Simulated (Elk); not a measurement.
**PrZn: Fourier components of the all-electron density**

```
Pr Zn
1.0
     3.67800    0.00000    0.00000
     0.00000    3.67800    0.00000
     0.00000    0.00000    3.67800
Pr Zn
1 1
Direct
  0.00000 0.00000 0.00000
  0.50000 0.50000 0.50000
```

Atoms are numbered in the order listed.

The geometry is COD entry 1538181, unchecked; take it as a test cell. It is an old determination, and later ones may differ.

Semilocal functionals without a Hubbard term describe localised f shells poorly; where the shell is localised, the real material differs.

Runs of this kind can end on a higher state of the open shell or of the magnetic order, so this needn't be the ground state of the method.

Spin–orbit coupling is left out, though it moves levels of the heavy atoms by tenths of an eV or more.

Method: DFT, PBE, all-electron APW+lo, Dirac cores, scalar-relativistic bands (Elk 11.2.3 with local patches).

Settings: a Γ-centred 8×8×8 k mesh, Fermi–Dirac smearing of 0.0272 eV, R·Kmax = 8 on the mean sphere radius, lmax = 10, spin-polarised from start moments Pr1 up, ending with a cell moment of 2.73 μB; no run of a second program bears this one out, and levels, gaps and moments can depend on Elk's basis and start.

|F| is in electrons for the cell listed above (2 atoms), for atoms at rest (no thermal factor, no anomalous dispersion); h k l refer to that cell's reciprocal vectors, one member of each set of equal d and |F|.

| h k l | count | d (Å) | sin θ/λ (1/Å) | F modulus (e) |
| --- | --- | --- | --- | --- |
| 1 0 0 | 6 | 3.6780 | 0.136 | ? |
| 1 -1 0 | 12 | 2.6007 | 0.192 | 72.18 |
| 1 1 1 | 8 | 2.1235 | 0.235 | ? |
| 0 0 2 | 6 | 1.8390 | 0.272 | 64.19 |
| 1 2 0 | 24 | 1.6449 | 0.304 | 20.41 |
| 1 -2 1 | 24 | 1.5015 | 0.333 | 58.69 |
| 0 2 -2 | 12 | 1.3004 | 0.385 | 54.49 |
| 0 3 0 | 6 | 1.2260 | 0.408 | 18.41 |
| 1 -2 2 | 24 | 1.2260 | 0.408 | 18.46 |
| 3 1 0 | 24 | 1.1631 | 0.430 | 51.05 |
| 1 -3 1 | 24 | 1.1090 | 0.451 | 17.85 |
| 2 -2 -2 | 8 | 1.0617 | 0.471 | ? |

Problem. Fill in the row 1 1 1.

Solution. |F| = 22.26 e.

Problem. Fill in the row 1 0 0.

Solution. |F| = 25.10 e.

Problem. Fill in the row 2 -2 -2.

Solution. |F| = 48.23 e.

Problem. What is F(000)?

Solution. The number of electrons in the cell, 89.

Timing: the Elk run behind this (2 atoms in its input) took 4.3 min of wall time on one thread of Arm Neoverse N1. Command: `OMP_NUM_THREADS=1 elk`. The host was shared with other jobs, which can slow a run.
